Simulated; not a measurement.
MnBr2:

```
CELL_PARAMETERS angstrom
3.82000 0.00000 0.00000
-1.91000 3.30822 0.00000
0.00000 0.00000 6.19000
ATOMIC_POSITIONS crystal
Br 0.66667 0.33333 0.75000
Br 0.33333 0.66667 0.25000
Mn 0.00000 0.00000 0.00000
```

Base run:

- Program: an electronic-structure code
- Functional: LDA
- Potentials or basis: built-in PAW
- Cutoff: 420 eV
- Density cutoff: 1680 eV
- k mesh: 8 × 8 × 5
- Occupations: fermi-dirac, width 0.05 eV
- Spin: collinear spin, ferromagnetic start
- Starting moments: [0.0, 0.0, 4.0] μB

Its results: band gap on the k mesh 1.10 eV, indirect (least direct gap 1.17 eV); pressure -3.5 GPa; net moment 5.00 μB per cell; site moments Br +0.12; Mn +4.38 μB; largest force 0.546 eV/Å.

The run is repeated on the same cell with these changes: functional from LDA to PBEsol; occupations from fermi-dirac, width 0.05 eV to gaussian, width 0.1 eV. What comes out?

Band gap on the k mesh 1.36 eV, indirect (least direct gap 1.43 eV); pressure -1.4 GPa; net moment 5.00 μB per cell; site moments Br +0.11; Mn +4.42 μB; largest force 0.399 eV/Å.

Caveats: the cell's inner coordinates are idealised or old, which leaves forces on the atoms; the PAW data sets come from PBE, with cores solved anew for the run's functional, which leaves a small shift of forces and pressure; odd divisions of the mesh miss points on the zone boundary, where band edges often lie, so the gap on the mesh can be too wide (some runs); this functional lacks dispersion, which binds the layers, so the pressure and a relaxed spacing across them are unreliable (some runs).

Not every run made on this cell is shown here.

Wall time of the runs with 3 atoms in the input: PBEsol single point, 9.8 s on 2 threads of Arm Neoverse V1; LDA band structure, 23 s on one thread of Intel Xeon at 2.3 GHz. Launch command of the longer: `dft run input.yaml --threads 1 --pin off --max-ram 3584MiB --backend cpu --events-out ev --progress --plain --runs-dir out`. The times give a sense of scale, and aren't a controlled comparison. The hosts were shared with other jobs. The program was a development build.
